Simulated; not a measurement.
Calculated gradients around a point defect for ZnS with Mg replacing Zn

Defect: Mg replacing Zn, neutral cell, 36 atoms; a supercell of ZnS (space group P6_3mc) built from an entry of the Crystallography Open Database (COD) (the entry's cell lengths or inner coordinates differ somewhat from later room-temperature determinations), with all atoms left at the host's positions.

Space group P31m (No. 157); a = 6.6026, c = 18.6900 Å, γ = 120.00°.

```
site  Wyckoff  site symmetry       x       y       z
 Zn1       3c            ..m  0.6667  0.0000  0.0000
 Zn4       3c            ..m  0.6667  0.0000  0.5000
 Zn7       3c            ..m  0.0000  0.3333  0.1667
Zn10       1a            3.m  0.0000  0.0000  0.6667
Zn11       2b            3..  0.3333  0.6667  0.6667
  Mg       1a            3.m  0.0000  0.0000  0.3333
Zn14       2b            3..  0.3333  0.6667  0.3333
Zn16       3c            ..m  0.0000  0.3333  0.8333
 S19       3c            ..m  0.6667  0.0000  0.1250
 S22       3c            ..m  0.6667  0.0000  0.6250
 S25       3c            ..m  0.0000  0.3333  0.2917
 S28       1a            3.m  0.0000  0.0000  0.7917
 S29       2b            3..  0.3333  0.6667  0.7917
 S31       1a            3.m  0.0000  0.0000  0.4583
 S32       2b            3..  0.3333  0.6667  0.4583
 S34       3c            ..m  0.0000  0.3333  0.9583
```

One atom of each set is listed.

Computed with an electronic-structure code: DFT, PBE, plane waves and PAW, scalar-relativistic, 420 eV cutoff, Γ-centred 3×3×1 k-points, Fermi–Dirac smearing 0.01 eV.

C_Q = eQV_zz/h, which is 24.18 MHz for Q = 1 b and V_zz = 10²¹ V/m²; η = (V_xx − V_yy)/V_zz.

Moments used: Q(25Mg) = 199.4 mb; Q(33S) = -69.40 mb; Q(67Zn) = 122.0 mb.

The last gradient column comes from a run on the pure host: its own cell of 12 atoms at the same lattice, PBE, 8×8×2 k-points, atoms as given. Small differences can come from the two k-meshes.

Q: What gradients do the nuclei at and around the defect feel?

A: The run is not spin-polarised.

```csv
site,atoms alike,distance (Å),to the next image (Å),V_zz (10²¹ V/m²),η,C_Q (MHz),V_zz (η) in the pure host
Mg,1,0.00,6.60,0.023,0.00,0.109,Zn 0.055 (0.00)
S25,3,2.33,4.47,-4.65,0.05,7.80,0.030 (0.00)
S31,1,2.34,7.00,-4.64,0.00,7.78,0.056 (0.00)
Zn14,2,3.81,3.81,0.11,0.00,0.320,0.055 (0.00)
Zn7,3,3.81,5.39,0.13,0.31,0.382,0.095 (0.00)
Zn4,3,3.81,5.39,-0.12,0.30,-0.367,-0.079 (0.00)
S32,2,4.47,4.47,0.033,0.00,-0.056,0.056 (0.00)
S19,3,4.47,5.88,0.14,0.30,-0.234,0.15 (0.00)
S22,3,5.88,7.01,0.17,0.28,-0.290,0.15 (0.00)
S29,2,9.38,9.38,0.030,0.00,-0.051,0.030 (0.00)
Zn16,3,9.60,9.60,0.067,0.02,0.198,0.055 (0.00)
```

The nearest sites are listed, then the nearest (where missing) and the farthest of each element: 11 of 16 sites, with |V_zz| up to 0.11 on the others.

Against the pure host, among the host's own atoms, the gradient tensor moves most on S31 at 2.34 Å, by 4.69 along its most changed direction (V_zz from 0.056 to -4.64); on Zn16, the farthest listed (9.60 Å), it moves by 0.01. On S31 the defect's part outweighs the host's, and V_zz turns sign along the same axis.

The impurity has 4 S at 2.33–2.34 Å.

The defect repeats with the cell of 36 atoms, so it feels its images. Zn14, S32, S29 and Zn16 lie about as near to a second image as to the first, so V_zz and η there (zeros too) aren't those beside a lone defect. The neighbours have not yet relaxed around the defect (largest force 0.75 eV/Å), and relaxing can change the values around it severalfold.

Hardware: 1 thread of Arm Neoverse V1 (aarch64; 8 cores open to the job, memory cap 3.0 GiB, no GPU), a shared host with a load of 0.9 a core. Wall time 95 s, CPU time 95 s, peak memory 1.2 GiB.
